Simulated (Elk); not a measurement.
# AgI (F-43m) in Elk: notebook

One crystal, AgI, is run at these levels: LDA; tasks: equation of state.

All numbers are computed with Elk 11.2.3 (patched build); they aren't measurements. Logs are shortened: lines on timing, memory, paths and dates and some standing lists are left out, and cuts for length are marked.

### 1 The structure

It takes space group F-43m (No. 216, cubic). Conventional cell: a = 6.473 Å, b = 6.473 Å, c = 6.473 Å, α = 90.00°, β = 90.00°, γ = 90.00°. I (site symmetry -43m) is surrounded by 4 Ag at 2.80 Å. Ag (site symmetry -43m) has 4 I at 2.80 Å as nearest neighbours.

Measurements of this composition are mostly on another form, of space group No. 229.

### 2 Equation of state, LDA, 31.87 Å³/atom (volume scaled by 0.94)

Input file elk.in:

```
tasks
  0

xctype
  3

rgkmax
  10.0

gmaxvr
  20.0

lmaxapw
  10

lmaxo
  8

nrmtscf
  1.5

nxlo
  2

lorbcnd
  .true.

nempty
  8

epspot
  1e-06

epsengy
  1e-05

maxscl
  120

stype
  3

swidth
  0.001837466

tforce
  .true.

sppath
  './'

avec
  0.00000000000 5.99124523048 5.99124523048
  5.99124523048 0.00000000000 5.99124523048
  5.99124523048 5.99124523048 0.00000000000

atoms
  2
  'I.in'
  1
  0.7500000000 0.7500000000 0.7500000000   0.000 0.000 0.000
  'Ag.in'
  1
  0.0000000000 0.0000000000 0.0000000000   0.000 0.000 0.000

ngridk
  7 7 7
```

Input file I.in:

```
 'I'                                        : spsymb
 'iodine'                                   : spname
  -53.0000                                  : spzn
   231332.6972                              : spmass
  0.274721E-06    2.4800    38.8784    600    : rminsp, rmt, rmaxsp, nrmt
  17                                        : nstsp
   1   0   1   2.00000  T                   : nsp, lsp, ksp, occsp, spcore
   2   0   1   2.00000  T
   2   1   1   2.00000  T
   2   1   2   4.00000  T
   3   0   1   2.00000  T
   3   1   1   2.00000  T
   3   1   2   4.00000  T
   3   2   2   4.00000  T
   3   2   3   6.00000  T
   4   0   1   2.00000  T
   4   1   1   2.00000  T
   4   1   2   4.00000  T
   4   2   2   4.00000  F
   4   2   3   6.00000  F
   5   0   1   2.00000  F
   5   1   1   2.00000  F
   5   1   2   3.00000  F
   1                                        : apword
    0.1500   0  F                           : apwe0, apwdm, apwve
   0                                        : nlx
   5                                        : nlorb
   0   2                                    : lorbl, lorbord
    0.1500   0  F                           : lorbe0, lorbdm, lorbve
    0.1500   1  F
   1   2                                    : lorbl, lorbord
    0.1500   0  F                           : lorbe0, lorbdm, lorbve
    0.1500   1  F
   2   2                                    : lorbl, lorbord
    0.1500   0  F                           : lorbe0, lorbdm, lorbve
    0.1500   1  F
   2   2                                    : lorbl, lorbord
    0.1500   0  F                           : lorbe0, lorbdm, lorbve
   -1.8184   0  T
   0   2                                    : lorbl, lorbord
    0.1500   0  F                           : lorbe0, lorbdm, lorbve
   -0.6456   0  T
```

Input file Ag.in:

```
 'Ag'                                       : spsymb
 'silver'                                   : spname
  -47.0000                                  : spzn
   196631.6998                              : spmass
  0.291730E-06    2.4800    45.2731    600    : rminsp, rmt, rmaxsp, nrmt
  15                                        : nstsp
   1   0   1   2.00000  T                   : nsp, lsp, ksp, occsp, spcore
   2   0   1   2.00000  T
   2   1   1   2.00000  T
   2   1   2   4.00000  T
   3   0   1   2.00000  T
   3   1   1   2.00000  T
   3   1   2   4.00000  T
   3   2   2   4.00000  T
   3   2   3   6.00000  T
   4   0   1   2.00000  F
   4   1   1   2.00000  F
   4   1   2   4.00000  F
   4   2   2   4.00000  F
   4   2   3   6.00000  F
   5   0   1   1.00000  F
   1                                        : apword
    0.1500   0  F                           : apwe0, apwdm, apwve
   0                                        : nlx
   6                                        : nlorb
   0   2                                    : lorbl, lorbord
    0.1500   0  F                           : lorbe0, lorbdm, lorbve
    0.1500   1  F
   1   2                                    : lorbl, lorbord
    0.1500   0  F                           : lorbe0, lorbdm, lorbve
    0.1500   1  F
   2   2                                    : lorbl, lorbord
    0.1500   0  F                           : lorbe0, lorbdm, lorbve
    0.1500   1  F
   0   2                                    : lorbl, lorbord
    0.1500   0  F                           : lorbe0, lorbdm, lorbve
   -3.4920   0  T
   1   2                                    : lorbl, lorbord
    0.1500   0  F                           : lorbe0, lorbdm, lorbve
   -2.0961   0  T
   2   2                                    : lorbl, lorbord
    0.1500   0  F                           : lorbe0, lorbdm, lorbve
   -0.2735   0  T
```

Potentials or basis: APW+lo converged.

On the command line:

```bash
> OMP_NUM_THREADS=2 elk
```

INFO.OUT:

```text
┌─────────────────────────┐
│ Elk code version 11.2.3 │
└─────────────────────────┘

All units are atomic (Hartree, Bohr, etc.)

┌─────────────────────────────────────────────────┐
│ Ground-state run starting from atomic densities │
└─────────────────────────────────────────────────┘

Lattice vectors :
   0.000000000       5.991245230       5.991245230
   5.991245230       0.000000000       5.991245230
   5.991245230       5.991245230       0.000000000

Reciprocal lattice vectors :
 -0.5243638898      0.5243638898      0.5243638898
  0.5243638898     -0.5243638898      0.5243638898
  0.5243638898      0.5243638898     -0.5243638898

Unit cell volume      :    430.1117277
Brillouin zone volume :   0.5767111136

Muffin-tin inner radius fraction :   0.1000000000E-01

Nuclei treated as point charges

Species : 1 (I)
 parameters loaded from : I.in
 name : iodine
 nuclear charge    :   -53.00000000
 electronic charge :    53.00000000
 atomic mass :    231332.6972
 muffin-tin radius :    2.480000000
 number of radial points in muffin-tin :    897
 inner part over the whole radius :   0.9867863501E-02
 number on inner part of muffin-tin    :    645
 approximate nuclear radius :   0.9002358621E-04
 number of mesh points to nuclear radius :    339
 atomic positions (lattice), magnetic fields (Cartesian) :
  1 :   0.00000000  0.00000000  0.00000000    0.00000000  0.00000000  0.00000000

Species : 2 (Ag)
 parameters loaded from : Ag.in
 name : silver
 nuclear charge    :   -47.00000000
 electronic charge :    47.00000000
 atomic mass :    196631.6998
 muffin-tin radius :    2.480000000
 number of radial points in muffin-tin :    897
 inner part over the whole radius :   0.9854405196E-02
 number on inner part of muffin-tin    :    644
 approximate nuclear radius :   0.8648227117E-04
 number of mesh points to nuclear radius :    335
 atomic positions (lattice), magnetic fields (Cartesian) :
  1 :   0.25000000  0.25000000  0.25000000    0.00000000  0.00000000  0.00000000

Total number of atoms per unit cell :    2
Total muffin-tin volume :    127.7831670
 ratio of muffin-tin to unit cell volume :   0.2970929615

Spin treatment :
 spin-unpolarised

Number of Bravais lattice symmetries :   48
Number of crystal symmetries         :   24
Crystal has no inversion symmetry
Complex Hermitian eigensolver will be used

k-point grid :      7     7     7
k-point offset :    0.000000000       0.000000000       0.000000000
k-point set is reduced with full crystal symmetry group
Total number of k-points :       30

Muffin-tin radius times maximum |G+k| :    10.00000000
 using average radius
Maximum |G+k| for APW functions       :    4.032258065
Maximum (1/2)|G+k|²                   :    8.129552549
Maximum |G| for potential and density :    20.00000000
Constant for pseudocharge density :   12
 order of it for each species :   19  19
 order of it for pair densities of each species (exact exchange by exxq0 0: 21) :   19  19
Radial integration step length :    1

G-vector grid sizes :     54    54    54
Number of G-vectors :    58071

Maximum angular momentum used for
 APW functions            :   10
 outer part of muffin-tin :    8
 inner part of muffin-tin :    2

Total nuclear charge    :   -100.0000000
Total core charge       :    64.00000000
Total valence charge    :    36.00000000
Total excess charge     :    0.000000000
Total electronic charge :    100.0000000

Effective Wigner radius, rₛ :    1.008859973

Number of empty states         :     16
Total number of valence states :     35
Total number of core states    :     64

Conduction state local-orbitals added automatically
Third-order local-orbitals added for an l without core states : F
Total number of local-orbitals :    227

Exchange-correlation functional :      3     0     0
 Perdew-Wang/Ceperley-Alder, Phys. Rev. B 45, 13244 (1992)
 gradient requirement :    0
 local density approximation (LDA)

Smearing type :    3
[... 16 lines left out ...]

Energies :
 Fermi                       :     0.40344394017982E-01
 sum of occupied eigenvalues :     -7529.1998293056
 electron kinetic            :      13090.694440754
 core electron kinetic       :      12704.471047325
 Coulomb                     :     -25196.681800246
 Coulomb potential           :     -20190.307029551
 nuclear-nuclear             :     -1126.7308318983
 electron-nuclear            :     -27969.392770889
 Madelung                    :     -15101.528285471
 xc potential                :     -429.58724050900
 exchange                    :     -310.66123650457
 correlation                 :     -9.5709477899747
 electron entropic           :    -0.56148495007836E-07
 total energy                :     -12426.219543843

Density of states at Fermi energy :   0.1624582737E-02
 (states/Hartree/unit cell)

Estimated indirect band gap :   0.3277376205E-01
 from k-point 1 to k-point 1
Estimated direct band gap   :   0.3277376205E-01
 at k-point 1

Charges :
[... 12 lines left out ...]

┌─────────────────┐
│ Loop number : 2 │
└─────────────────┘

Energies :
 Fermi                       :     0.41214487892525E-01
 sum of occupied eigenvalues :     -7529.1524209023
 electron kinetic            :      13090.680667243
 core electron kinetic       :      12704.418997185
 Coulomb                     :     -25196.761089237
 Coulomb potential           :     -20190.254454303
 nuclear-nuclear             :     -1126.7308318983
 electron-nuclear            :     -27969.606030244
 Madelung                    :     -15101.633862085
 xc potential                :     -429.57863384264
 exchange                    :     -310.66625598979
 correlation                 :     -9.5710904659717
 electron entropic           :    -0.53093143124897E-07
 total energy                :     -12426.317768502

Density of states at Fermi energy :   0.1527002313E-02
 (states/Hartree/unit cell)

Estimated indirect band gap :   0.3300107064E-01
 from k-point 1 to k-point 1
Estimated direct band gap   :   0.3300107064E-01
 at k-point 1

Charges :
 core                        :    64.00000000
 valence                     :    36.00000000
 interstitial                :    3.742912701
 muffin-tins (core leakage)
  species : 1 (I)
   atom 1                    :    50.64850623     (  0.4247834262E-03)
  species : 2 (Ag)
   atom 1                    :    45.60858107     ( -0.1137043554E-05)
 total in muffin-tins        :    96.25708730
 total calculated charge     :    99.99964867
 total charge                :    100.0000000
 error                       :   0.3513347699E-03

RMS change in Kohn-Sham potential (target) :   0.7370538108E-01 (  0.1000000000E-05)
Absolute change in total energy (target)   :   0.9822465942E-01 (  0.1000000000E-04)

[... 13 loops left out; their totals and residuals stand in TOTENERGY.OUT and RMSDVS.OUT ...]

┌──────────────────┐
│ Loop number : 16 │
└──────────────────┘

Energies :
 Fermi                       :     0.15170949382568
 sum of occupied eigenvalues :     -7519.5704215224
 electron kinetic            :      13094.043932485
 core electron kinetic       :      12705.123302126
 Coulomb                     :     -25199.391489704
 Coulomb potential           :     -20188.708938215
 nuclear-nuclear             :     -1126.7308318983
 electron-nuclear            :     -27976.571799376
 Madelung                    :     -15105.037020597
 xc potential                :     -424.90541579265
 exchange                    :     -310.82971241478
 correlation                 :     -9.5756608576296
 electron entropic           :    -0.12713458490413E-07
 total energy                :     -12425.752930504

Density of states at Fermi energy :   0.3174233688E-03
 (states/Hartree/unit cell)

Estimated indirect band gap :   0.3876847656E-01
 from k-point 1 to k-point 1
Estimated direct band gap   :   0.3876847656E-01
 at k-point 1

Charges :
 core                        :    64.00000000
 valence                     :    36.00000000
 interstitial                :    3.683824237
 muffin-tins (core leakage)
  species : 1 (I)
   atom 1                    :    50.60227787     (  0.4150535277E-03)
  species : 2 (Ag)
   atom 1                    :    45.71389789     ( -0.1137146025E-05)
 total in muffin-tins        :    96.31617576
 total calculated charge     :    99.99965509
 total charge                :    100.0000000
 error                       :   0.3449099029E-03

RMS change in Kohn-Sham potential (target) :   0.5415540453E-08 (  0.1000000000E-05)
Absolute change in total energy (target)   :   0.2739079719E-05 (  0.1000000000E-04)

Convergence targets achieved

┌──────────────────┐
│ Loop number : 17 │
└──────────────────┘

Energies :
 Fermi                       :     0.15170949373933
 sum of occupied eigenvalues :     -7519.5704215133
 electron kinetic            :      13094.043932458
 core electron kinetic       :      12705.123302106
 Coulomb                     :     -25199.391489683
 Coulomb potential           :     -20188.708938243
 nuclear-nuclear             :     -1126.7308318983
 electron-nuclear            :     -27976.571799333
 Madelung                    :     -15105.037020561
 xc potential                :     -424.90541572787
 exchange                    :     -310.82971241432
 correlation                 :     -9.5756608576159
 electron entropic           :    -0.12713458485387E-07
 total energy                :     -12425.752930510

Density of states at Fermi energy :   0.3174233686E-03
 (states/Hartree/unit cell)

Estimated indirect band gap :   0.3876847656E-01
 from k-point 1 to k-point 1
Estimated direct band gap   :   0.3876847656E-01
 at k-point 1

Charges :
 core                        :    64.00000000
 valence                     :    36.00000000
 interstitial                :    3.683824240
 muffin-tins (core leakage)
  species : 1 (I)
   atom 1                    :    50.60227787     (  0.4150535256E-03)
  species : 2 (Ag)
   atom 1                    :    45.71389789     ( -0.1137147159E-05)
 total in muffin-tins        :    96.31617576
 total calculated charge     :    99.99965509
 total charge                :    100.0000000
 error                       :   0.3449099402E-03

┌──────────────────────────────┐
│ Self-consistent loop stopped │
└──────────────────────────────┘

Warning : core states of species 1 leak from the muffin-tin :   0.4150535256E-03

Wrote STATE.OUT

Forces :
 species :    1 (I)
  atom :    1
   Hellmann-Feynman          :     0.00000000    0.00000000   -0.00000000
   IBS                       :    -0.00000000   -0.00000000    0.00000000
   total force               :     0.00000000   -0.00000000   -0.00000000
   total magnitude           :     0.00000000
 species :    2 (Ag)
  atom :    1
   Hellmann-Feynman          :     0.00000000    0.00000000   -0.00000000
   IBS                       :    -0.00000000   -0.00000000    0.00000000
   total force               :    -0.00000000    0.00000000    0.00000000
   total magnitude           :     0.00000000
```

It took 1.9 min on 2 threads of Arm Neoverse V2, shared host; peak memory 0.25 GiB.

What came out:

* Free energy: -338121.9624 eV
* Band gap on the k mesh: 1.05 eV, direct

Caveat: spin-orbit coupling is left out, which moves the levels of the heavy elements; some core charge leaks from the spheres.

### 3 Equation of state, LDA, 32.55 Å³/atom (volume scaled by 0.96)

Changes to elk.in since step 2:

```diff
@@ -52,5 +52,5 @@
 avec
-  0.00000000000 5.99124523048 5.99124523048
-  5.99124523048 0.00000000000 5.99124523048
-  5.99124523048 5.99124523048 0.00000000000
+  0.00000000000 6.03343848831 6.03343848831
+  6.03343848831 0.00000000000 6.03343848831
+  6.03343848831 6.03343848831 0.00000000000
```

I.in is that of step 2.

Ag.in is that of step 2.

Potentials or basis: APW+lo converged.

On the command line:

```bash
> OMP_NUM_THREADS=2 elk
```

Wall time 2 min (2 threads of Arm Neoverse V2, shared host); peak memory 0.26 GiB.

The run converged. Its results:

```yaml
Free_energy: -338121.9602 eV
Band_gap_on_the_k_mesh: 1.05 eV, direct
```

Caveat: spin-orbit coupling is left out, which moves the levels of the heavy elements; some core charge leaks from the spheres.

### 4 Equation of state, LDA, 33.22 Å³/atom (volume scaled by 0.98)

Changes to elk.in since step 3:

```diff
@@ -52,5 +52,5 @@
 avec
-  0.00000000000 6.03343848831 6.03343848831
-  6.03343848831 0.00000000000 6.03343848831
-  6.03343848831 6.03343848831 0.00000000000
+  0.00000000000 6.07504972392 6.07504972392
+  6.07504972392 0.00000000000 6.07504972392
+  6.07504972392 6.07504972392 0.00000000000
```

I.in is that of step 3.

Ag.in is that of step 3.

On the command line:

```bash
> OMP_NUM_THREADS=2 elk
```

It took 2 min on 2 threads of Arm Neoverse V2, shared host; peak memory 0.26 GiB.

The run converged. Its results:

```yaml
Free_energy: -338121.9513 eV
Band_gap_on_the_k_mesh: 1.05 eV, direct
```

Caveat: spin-orbit coupling is left out, which moves the levels of the heavy elements; some core charge leaks from the spheres.

### 5 Equation of state, LDA, 33.90 Å³/atom

Changes to elk.in since step 4:

```diff
@@ -52,5 +52,5 @@
 avec
-  0.00000000000 6.07504972392 6.07504972392
-  6.07504972392 0.00000000000 6.07504972392
-  6.07504972392 6.07504972392 0.00000000000
+  0.00000000000 6.11609860235 6.11609860235
+  6.11609860235 0.00000000000 6.11609860235
+  6.11609860235 6.11609860235 0.00000000000
```

I.in is that of step 4.

Ag.in is that of step 4.

On the command line:

```bash
> OMP_NUM_THREADS=2 elk
```

Wall time 2.1 min (2 threads of Arm Neoverse V2, shared host); peak memory 0.26 GiB.

Results (log left out):

| Property | Result |
| --- | --- |
| Free energy | -338121.9365 eV |
| Band gap on the k mesh | 1.05 eV, direct |

Caveat: spin-orbit coupling is left out, which moves the levels of the heavy elements; some core charge leaks from the spheres.

### 6 Equation of state, LDA, 34.58 Å³/atom (volume scaled by 1.02)

Changes to elk.in since step 5:

```diff
@@ -52,5 +52,5 @@
 avec
-  0.00000000000 6.11609860235 6.11609860235
-  6.11609860235 0.00000000000 6.11609860235
-  6.11609860235 6.11609860235 0.00000000000
+  0.00000000000 6.15660374705 6.15660374705
+  6.15660374705 0.00000000000 6.15660374705
+  6.15660374705 6.15660374705 0.00000000000
```

I.in is that of step 5.

Ag.in is that of step 5.

Potentials or basis: APW+lo converged.

On the command line:

```bash
> OMP_NUM_THREADS=2 elk
```

It took 2.1 min on 2 threads of Arm Neoverse V2, shared host; peak memory 0.27 GiB.

The run converged. Its results:

| Item | Value |
| --- | --- |
| Free energy | -338121.9168 eV |
| Band gap on the k mesh | 1.05 eV, direct |

Caveat: spin-orbit coupling is left out, which moves the levels of the heavy elements; some core charge leaks from the spheres.

### 7 Equation of state, LDA, 35.26 Å³/atom (volume scaled by 1.04)

Changes to elk.in since step 6:

```diff
@@ -52,5 +52,5 @@
 avec
-  0.00000000000 6.15660374705 6.15660374705
-  6.15660374705 0.00000000000 6.15660374705
-  6.15660374705 6.15660374705 0.00000000000
+  0.00000000000 6.19658281373 6.19658281373
+  6.19658281373 0.00000000000 6.19658281373
+  6.19658281373 6.19658281373 0.00000000000
```

I.in is that of step 6.

Ag.in is that of step 6.

On the command line:

```bash
> OMP_NUM_THREADS=2 elk
```

Run time: 2.3 min. Hardware: 2 threads of Arm Neoverse V2, shared host; peak memory 0.27 GiB.

It converged, with:

- Free energy: -338121.8925 eV
- Band gap on the k mesh: 1.05 eV, direct

Caveat: spin-orbit coupling is left out, which moves the levels of the heavy elements; some core charge leaks from the spheres.

### 8 Equation of state, LDA, 35.94 Å³/atom (volume scaled by 1.06)

Changes to elk.in since step 7:

```diff
@@ -52,5 +52,5 @@
 avec
-  0.00000000000 6.19658281373 6.19658281373
-  6.19658281373 0.00000000000 6.19658281373
-  6.19658281373 6.19658281373 0.00000000000
+  0.00000000000 6.23605255821 6.23605255821
+  6.23605255821 0.00000000000 6.23605255821
+  6.23605255821 6.23605255821 0.00000000000
```

I.in is that of step 7.

Ag.in is that of step 7.

On the command line:

```bash
> OMP_NUM_THREADS=2 elk
```

Wall time 2.3 min (2 threads of Arm Neoverse V2, shared host); peak memory 0.28 GiB.

The run converged. Its results:

| Item | Value |
| --- | --- |
| Free energy | -338121.8643 eV |
| Band gap on the k mesh | 1.05 eV, direct |

Caveat: spin-orbit coupling is left out, which moves the levels of the heavy elements; some core charge leaks from the spheres.

### 9 Equation of state, LDA

Potentials or basis: APW+lo converged.

No new run: the results of the series are fitted here.

Results:

| Quantity | Value |
| --- | --- |
| Equilibrium volume | 32.00 Å³/atom |
| Bulk modulus | 41 GPa |
| Pressure derivative of the bulk modulus | 5.2 |

Energy against volume, from the lowest point:
| volume (Å³/atom) | energy (meV/atom) |
| --- | --- |
| 31.868 | 0.00 |
| 32.546 | 1.09 |
| 33.224 | 5.53 |
| 33.902 | 12.92 |
| 34.580 | 22.78 |
| 35.258 | 34.93 |
| 35.936 | 49.03 |

The run has no spin-orbit coupling, so splittings on I are missing. LDA usually gives volumes a few per cent too small.
